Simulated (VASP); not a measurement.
# Al₂Cu: a run that fails (self-consistent run)

Al₂Cu, P4/mmm (no. 123), 3 atoms in the cell. PBEsol; PAW potentials Cu, Al (PBE set).

INCAR:
```
SYSTEM = Al2Cu
  GGA = PS
  ISMEAR = 1
  SIGMA = 0.1
  LWAVE = .False.
  LCHARG = .False.
  ISIF = 2
  PREC = Accurate
  LASPH = .True.
  LREAL = .False.
  ALGO = Normal
  EDIFF = 1E-6
  NELM = 60
  GGA_COMPAT = .False.
  ENCUT = 400
  ICHARG = 11
```

KPOINTS:
```
k-points
0
Gamma
  8 8 11
```

POSCAR:
```
Al2Cu
1.0
    4.1051820000      0.0000000000      0.0000000000
    0.0000000000      4.1051820000      0.0000000000
    0.0000000000      0.0000000000      2.8913130000
Cu Al
1 2
Direct
    0.0000000000      0.0000000000      0.0000000000
    0.0000000000      0.5000000000      0.5000000000
    0.5000000000      0.0000000000      0.5000000000
```

Commands:
```
cat potpaw_PBE.64/Cu/POTCAR potpaw_PBE.64/Al/POTCAR > POTCAR
mpirun -np 1 vasp_std > vasp.out
```

VASP's last message:
```
ERROR: charge density could not be read from file CHGCAR for ICHARG>10
```

## What went wrong?

Cause: restart asked without its files. ICHARG = 11 keeps the density of an earlier run, so that run's CHGCAR must lie in the folder.

Changes that mend it:
```
- ICHARG = 11
```

The faulty run was also given a lower NELM, to keep it short.
